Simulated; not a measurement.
## Property card for TaPbSe2

These are results of DFT PBE, scalar-relativistic, plane waves, PAW, not measurements.

Cutoff 420 eV; k points 15×15×6 on the computed 4-atom cell (Γ-centred); Gaussian smearing, width 0.10 eV; no spin polarisation.

The structure is relaxed at this level of theory with its symmetry kept. Whether it is the stable form of this composition wasn't checked.

Symmetry: P-6m2, No. 187, hexagonal system. Conventional cell: a = 3.483 Å, b = 3.483 Å, c = 9.495 Å, α = 90.00°, β = 90.00°, γ = 120.00°. Ta (site symmetry -6m2) has 6 Se at 2.61 Å as nearest neighbours. Pb (site symmetry -6m2) is surrounded by 2 Se at 3.09 Å and 6 Pb at 3.48 Å. Se (site symmetry 3m) has 3 Ta at 2.61 Å as nearest neighbours.

| Property | Result |
| --- | --- |
| Volume per atom | 168.3 bohr³ |
| Formation energy from the elements' standard states (uncorrected) | -0.663 eV/atom |
| Kohn–Sham band gap | none (metal) |
| Density of states at the Fermi level | 2.13 states/eV per cell |
| Löwdin character within 0.5 eV of the Fermi level | Ta 5d 56 %, Pb 6p 23 %, Se 4p 14 % |
| Bader charges (e) | Ta (1 in the cell) 1.43, Pb (1 in the cell) 0.29, Se (2 in the cell) -0.86 |

Spin-orbit coupling is left out, which matters for the bands of heavy elements. Spin polarisation was left out, and a magnetic state may lie lower.

Cost: 1 run of about 3.7 core-minutes, on Intel Xeon Platinum 8175M (Skylake/Cascade Lake) (shared hosts).